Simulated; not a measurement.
NbW: the effect of functional

NbW:

```
W Nb
1.0
     1.61743   -2.27363    0.00000
     1.61743    2.27363    0.00000
     0.00000    0.00000    4.59849
W Nb
1 1
Direct
  0.50000 0.50000 0.50000
  0.00000 0.00000 0.00000
```

The cell comes from a database or a generator and needn't be the stable form of this composition.

Alike in all runs:

- Program: an electronic-structure code
- Task: projected density of states
- Potentials or basis: built-in PAW
- k mesh: 6 × 6 × 4
- Occupations: fermi-dirac, width 0.05 eV
- Spin: no spin polarisation

| functional | cutoff | pressure (GPa) |
| --- | --- | --- |
| LDA | 420 eV (not typed: the program's choice for these potentials) | -11.6 |
| PBEsol | 420 eV (not typed: the program's choice for these potentials) | -7.0 |
| r2SCAN | 500 eV (not typed: the program's choice for these potentials) | ? |
| HSE06 | 420 eV (not typed: the program's choice for these potentials) | -4.4 |
| PBE0 | 420 eV (not typed: the program's choice for these potentials) | -4.7 |

**Question.** What does the run with functional r2SCAN give?

**Answer.** Pressure -2.4 GPa.

Caveats: all runs use coarse meshes; the PAW data sets come from PBE, with cores solved anew for the run's functional, which leaves a small shift of forces and pressure; the density of states is complete only up to the lowest level of the last band computed; the thresholds are loose for stress (some runs).

Time and hardware: 5 timed runs behind this (inputs of 2 atoms) took 1.9 to 30 s of wall time each (median 4 s), on 2 threads of Arm Neoverse V1. Launch command: `dft run input.yaml --threads 2 --pin off --max-ram 5632MiB --backend cpu --events-out ev --progress --plain --runs-dir out`. The hosts were shared with other jobs. The program was a development build.
